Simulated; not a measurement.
# LuRu3B2 (LuB2Ru3-type): a single-point run

The task is a single-point run on LuRu3B2 (LuB2Ru3-type). The structure is shown as the input types it.

Computed with an electronic-structure code (DFT PBE, scalar-relativistic, plane waves, PAW, unless a step's input says otherwise).

## (1) The system as given

It takes space group P6/mmm (No. 191, hexagonal). Conventional cell: a = 5.472 Å, b = 5.472 Å, c = 3.019 Å, α = 90.00°, β = 90.00°, γ = 120.00°. Lu (site symmetry 6/mmm) is surrounded by 2 Lu at 3.02 Å and 12 Ru at 3.12 Å and 6 B at 3.16 Å. B (site symmetry -6m2) is surrounded by 6 Ru at 2.19 Å and 3 Lu at 3.16 Å. Ru (site symmetry mmm) has 4 B at 2.19 Å as nearest neighbours.

Structure file:

```
CELL_PARAMETERS angstrom
5.47182 0.00000 0.00000
-2.73591 4.73873 0.00000
0.00000 0.00000 3.01939
ATOMIC_POSITIONS crystal
Lu 0.00000 0.00000 0.00000
B 0.33333 0.66667 0.00000
B 0.66667 0.33333 0.00000
Ru 0.50000 0.00000 0.50000
Ru 0.50000 0.50000 0.50000
Ru 0.00000 0.50000 0.50000
```

## (2) The calculation

File input.yaml:

```yaml
crystal:
  lattice:
    - [5.471817017972, 0.0, 0.0]
    - [-2.735908508986, 4.738732542424, 0.0]
    - [0.0, 0.0, 3.0193869971]
  atoms:
    - { symbol: Lu, position: [0.0, 0.0, 0.0] }
    - { symbol: B, position: [0.3333333333333, 0.6666666666667, 0.0] }
    - { symbol: B, position: [0.6666666666667, 0.3333333333333, 0.0] }
    - { symbol: Ru, position: [0.5, 0.0, 0.5] }
    - { symbol: Ru, position: [0.5, 0.5, 0.5] }
    - { symbol: Ru, position: [0.0, 0.5, 0.5] }
basis:
  ecutwfc: 420
  ecutrho_ratio: 4
kpoints:
  mp_grid: { grid: [6, 6, 10] }
hamiltonian:
  xc: pbe
scf:
  occupations: { method: fermi_dirac, width: 1.0 }
  max_iter: 50
output:
  forces: true
  stress: true
```

The run is started by

```
> dft run input.yaml --threads 4 --pin off --max-ram 8192MiB --backend cpu --events-out ev --progress --plain --runs-dir out
```

Q: Will this input give a usable result? If not, why, and what should change?

This run ends as converged. Convergence says nothing about whether the input makes sense.

The suspect setting: scf.occupations.method is fermi_dirac; scf.occupations.width is 1.0. The width is far wider than usual, so occupations near the Fermi level are blurred and the entropy term grows. A Fermi-Dirac width of 1 eV is an electron temperature of 11600 K.

The test: set scf.occupations.method to gaussian and scf.occupations.width to 0.05.

Cost: of two timed runs behind this (inputs of 6 atoms), the shorter took 3.7 s of wall time and the longer 28 s, on 4 threads of Arm Neoverse V1. For example: PBE single point, 28 s. The hosts were shared with other jobs. The program was a development build.
